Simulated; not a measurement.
## Na2MoO4: what a change does to the field gradients

Base: a COD entry whose atoms were relaxed with PBE, the cell held.

```
Na Mo O
1.0
     0.00000    4.55444    4.55444
     4.55444    0.00000    4.55444
     4.55444    4.55444    0.00000
Na Mo O
4 2 8
Cartesian
  5.6930 5.6930 5.6930
  5.6930 3.4158 3.4158
  3.4158 3.4158 5.6930
  3.4158 5.6930 3.4158
  0.0000 0.0000 0.0000
  2.2772 2.2772 2.2772
  8.0802 8.0802 8.0802
  3.3059 5.8030 5.8030
  5.5831 5.5831 8.0802
  5.8030 3.3059 5.8030
  8.0802 5.5831 5.5831
  3.3059 3.3059 3.3059
  5.5831 8.0802 5.5831
  5.8030 5.8030 3.3059
```

Sites (sets of like atoms) are named by element and the number of their first atom in this list.

The numbers come from a DFT calculation (PBE, plane waves and PAW, scalar-relativistic, 420 eV cutoff, Γ-centred 4×4×4 k-points, Fermi–Dirac smearing 0.02 eV).

Q: Variant: atom 5 (Mo) moved by 0.05 Å along (0.000, 0.050, 0.000) Å. What happens to the gradients (10²¹ V/m²)?

A: 

| site | atoms | V_zz base | η base | V_zz variant | η variant |
| --- | --- | --- | --- | --- | --- |
| Na1 | 1, 4 | 1.00 | 0.00 | 0.99 | 0.08 |
| Na2 | 2, 3 | 1.00 | 0.00 | 1.01 | 0.08 |
| Mo5 | 5 | 0.00 | – | -4.42 | 0.90 |
| Mo6 | 6 | 0.00 | – | -0.048 | 0.85 |
| O7 | 7, 13 | 2.43 | 0.00 | 3.05 | 0.27 |
| O8 | 8, 14 | 2.43 | 0.00 | 2.43 | 0.08 |
| O9 | 9, 11 | 2.43 | 0.00 | 1.89 | 0.44 |
| O10 | 10, 12 | 2.43 | 0.00 | 2.43 | 0.09 |

The largest change of V_zz is on Mo5, from 0.00 to -4.42. In per cent, |V_zz| changes by -1 to +1 on Na, -22 to +25 on O (all sites that start above 0.5). Where |V_zz| stays above 0.1, η moves most on O9, from 0.00 to 0.44. The number of symmetry-distinct sites goes from 3 to 8.

Without spin–orbit coupling (the program notes it for Mo) the gradients can shift by some per cent, and by up to a factor of two, as the program warns.
For the variant: The atoms aren't relaxed after the move (largest force 2.8 eV/Å).

Of two timed runs behind this (inputs of 14 atoms), the shorter took 18 s of wall time and the longer 26 s, on one thread of Arm Neoverse V2. Launch command: `dft run input.yaml --threads 1 --pin off --max-ram 2560MiB --backend cpu --events-out ev --progress --plain --runs-dir out`. The hosts were shared with other jobs. The program was a development build.
